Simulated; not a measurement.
Computed properties of AgSbTe2

```
Ag Sb Te
1.0
     4.34897    0.00000    0.00000
     0.00000    4.34897    0.00000
     0.00000    0.00000    6.06079
Ag Sb Te
1 1 2
Cartesian
  2.1745 2.1745 0.0000
  0.0000 0.0000 3.0304
  2.1745 2.1745 3.0304
  0.0000 0.0000 0.0000
```

Atoms are numbered in the order listed.

Structure from Materials Project entry mp-12359 (possibly hypothetical), not relaxed further.

No spin–orbit coupling, which matters for the heavy atoms here.

Levels of theory: DFT, r2SCAN, all-electron LAPW, scalar-relativistic; DFT, r2SCAN, PAW with the program's default frozen-core files, scalar-relativistic.

For LAPW: a Γ-centred 8×8×6 k mesh, Fermi–Dirac smearing of 0.05 eV, basis error target 1 meV/atom, no spin polarisation. PAW takes a cutoff of 500 eV at this cell (files made with PBE, cores remade for this functional). The runs share mesh, smearing and spin set-up. Values come from LAPW unless marked.

```json
{
 "Löwdin charges (with 0.21 e of the cell spilling out of the atomic basis, so their sizes and signs hang on that basis)": "Ag1 0.49, Sb2 0.22, Te3 -0.13, Te4 -0.38 e",
 "Volume per atom": "193.4 bohr³"
}
```

Question: Bader charges (from the PAW run): what does the calculation give?

Answer: Ag1 +0.25, Sb2 +0.45, Te3 -0.32, Te4 -0.38 e.

Question: Predict this quantity. Stress xx, yy, zz (compression positive).

Answer: -1.19, -1.19, 0.07 GPa.

Question: Density of states at the Fermi level (0.2 eV bin): what does the calculation give?

Answer: 0.38 states/eV per cell.

Question: Give the computed value. Band gap.

Answer: None at this level of theory (metallic, semimetallic, or a small gap that the functional closes).

Question: Pressure at this cell: what does the calculation give?

Answer: -0.77 GPa.

Cost: of two timed runs behind this (inputs of 4 atoms), the shorter took 68 s of wall time and the longer 2.1 min, on one thread (processor not recorded). The program was a development build.
